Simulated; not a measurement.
## FePt3 (Isoferroplatinum) under changes of volume

One of the cells (14.423 Å³/atom); the others are scaled copies at fixed shape and fractional positions:

```
Pt Fe
1.0
     3.86400    0.00000    0.00000
     0.00000    3.86400    0.00000
     0.00000    0.00000    3.86400
Pt Fe
3 1
Direct
  0.50000 0.50000 0.00000
  0.50000 0.00000 0.50000
  0.00000 0.50000 0.50000
  0.00000 0.00000 0.00000
```

| Item | Value |
| --- | --- |
| Program | unnamed code |
| Functional | PBE |
| Potentials or basis | built-in PAW |
| Cutoff | 420 eV (not typed: the program's choice for these potentials) |
| k mesh | 7 × 7 × 7 |
| Occupations | fermi-dirac, width 0.05 eV |
| Spin | collinear spin, ferromagnetic start |
| Starting moments | [0.0, 0.0, 0.0, 3.0] μB |

| volume (Å³/atom) | energy over the lowest point (meV/atom) | pressure (GPa) | moment (μB per cell) |
| --- | --- | --- | --- |
| 13.557 | 115.94 | 28.4 | 3.98 |
| 13.846 | ? | ? | ? |
| 14.134 | 38.45 | 15.0 | 4.21 |
| 14.423 | 16.34 | 9.4 | 4.30 |
| 14.711 | 3.84 | 4.3 | 4.38 |
| 15.000 | 0.00 | -0.2 | 4.44 |
| 15.288 | 3.85 | -4.2 | 4.50 |

What does the run at 13.846 Å³/atom give?

Energy over the lowest point 71.26 meV/atom; pressure 21.3 GPa; moment 4.10 μB per cell.

Worked out: A Birch-Murnaghan fit of order 3 (a polynomial in V^(-2/3)) to the other rows has its minimum at 14.99 Å³/atom with B0 = V·E''(V) = 224 GPa and B' = 4.5. It gives 71.17 meV/atom at 13.846 Å³/atom, against the run's 71.26, and -dE/dV = 21.4 GPa, against 21.3. A parabola through the other rows of the moment, of slope 0.392 μB per Å³/atom there, gives 4.10 μB, against the run's 4.10.

Energies are extrapolated to zero smearing.

Run times: 7 timed runs behind this (PBE single point; inputs of 4 atoms) took 7.5 to 9.7 s of wall time each (median 8.7 s), on one thread of Intel Xeon at 2.3 GHz. Launch command: `dft run input.yaml --threads 1 --pin off --max-ram 3584MiB --backend cpu --events-out ev --progress --plain --runs-dir out`. The hosts were shared, and the program was a development build.
